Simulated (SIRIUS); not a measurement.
Crystal: AgRh.

```
CELL_PARAMETERS angstrom
2.77759 0.00000 0.00000
-1.38879 2.40546 0.00000
0.00000 0.00000 4.80860
ATOMIC_POSITIONS crystal
Ag 0.00000 0.00000 0.50000
Rh 0.66667 0.33333 0.00000
```

The cell comes from a database or a generator and needn't be the stable form of this composition.

```yaml
Program: SIRIUS 7.12.0
Task: single point
Functional: PBEsol
Potentials_or_basis: PseudoDojo 0.4.1 PBEsol standard (scalar relativistic)
Cutoff: 1202 eV
Density_cutoff: 4809 eV
k_mesh: 11 × 11 × 6
Occupations: fermi-dirac, width 0.05 eV
Spin: no spin polarisation
```

On this cell: pressure -10.5 GPa; largest force under 0.003 eV/Å; band gap on the k mesh none (metal or under the smearing width).

The same run follows on a disturbed copy (atoms moved at random, drawn with an rms of 0.05 Å):

```
Ag Rh
1.0
     2.77759    0.00000    0.00000
    -1.38879    2.40546    0.00000
     0.00000    0.00000    4.80860
Ag Rh
1 1
Direct
  0.97271 0.99520 0.50345
  0.67133 0.31452 0.99114
```

What changes?

The energy (extrapolated to zero smearing) moves by +8.5 meV/atom; pressure -10.1 GPa; largest force 0.390 eV/Å; band gap on the k mesh none (metal or under the smearing width).

Forces on the atoms (eV/Å):
```
Ag   0.105 -0.045 -0.373
Rh  -0.105  0.045  0.373
```

Stress tensor (GPa, compression positive):
```
-10.10  -0.52  -0.32
 -0.52 -10.44   0.13
 -0.32   0.13  -9.89
```

Time and hardware: of two timed runs behind this (PBEsol single point; inputs of 2 atoms), the shorter took 1.7 min of wall time and the longer 2.1 min, on 1 to 4 threads of AMD EPYC 9R45 (Zen 5) or Intel Xeon Platinum 8375C (Ice Lake). The hosts were shared with other jobs.
